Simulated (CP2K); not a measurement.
Runs of CP2K 2026.2 on SnS. The structure is cubic, space group Fm-3m (No. 225). Conventional cell: a = 5.800 Å, b = 5.800 Å, c = 5.800 Å, α = 90.00°, β = 90.00°, γ = 90.00°. Around Sn (site symmetry m-3m) lie 6 S at 2.90 Å. S (site symmetry m-3m) has 6 Sn at 2.90 Å as nearest neighbours. Measurements of this composition are mostly on another form, of space group No. 62.

| task | level | potentials or basis | cell | smearing | NGRIDS | shape of the broadening | broadening of the DOS (eV) | step of the DOS (eV) | gap on the mesh (eV) | pressure (GPa) |
| --- | --- | --- | --- | --- | --- | --- | --- | --- | --- | --- |
| single point | PBE | POTENTIAL_UZH Sn GTH-PBE-q4, S GTH-PBE-q6; TZVP-MOLOPT-PBE-GTH basis | as given | gaussian 0.02 eV | 4 | - | - | - | 0.60 | 2.1 |
| single point | PBEsol | POTENTIAL_UZH Sn GTH-PBE-q4, S GTH-PBE-q6; TZVP-MOLOPT-PBE-GTH basis | as given | gaussian 0.1 eV | 4 | - | - | - | 0.67 | (b) |
| single point | LDA | GTH_POTENTIALS Sn GTH-PADE-q4, S GTH-PADE-q6; TZVP-MOLOPT-PBE-GTH basis | as given | fermi-dirac 0.02 eV | 4 | - | - | - | (a) | -3.2 |
| density of states | PBEsol | POTENTIAL_UZH Sn GTH-PBE-q4, S GTH-PBE-q6; TZVP-MOLOPT-PBE-GTH basis | volume scaled by 0.96 | gaussian 0.05 eV | 5 | GAUSSIAN | 0.1 eV | 0.05 eV | 0.71 | 3.2 |

Alike in all rows: no spin polarisation; k mesh 8 × 8 × 8.

Estimate the missing entries.

(a) 0.64; (b) 0.5.

Caveats: spin-orbit coupling is left out, which moves the levels of the heavy elements; the basis of atomic orbitals isn't converged, which shifts pressures, moduli and gaps; the potentials were made for another functional, which shifts forces and pressure (some runs).

A k mesh can miss the band edges, and the runs leave out spin-orbit coupling on Sn.

Cost: 4 timed runs behind this (inputs of 2 atoms) needed 16 to 19 s of wall time each, on one thread of Arm Neoverse V1. Among them: LDA single point, 16 s; PBE single point, 17 s; PBEsol single point, 19 s. Launch command of the longest: `OMP_NUM_THREADS=1 cp2k.psmp -i sns_scf.inp -o sns_scf.out`. The times give a sense of scale, and aren't a controlled comparison. The hosts were shared with other jobs.
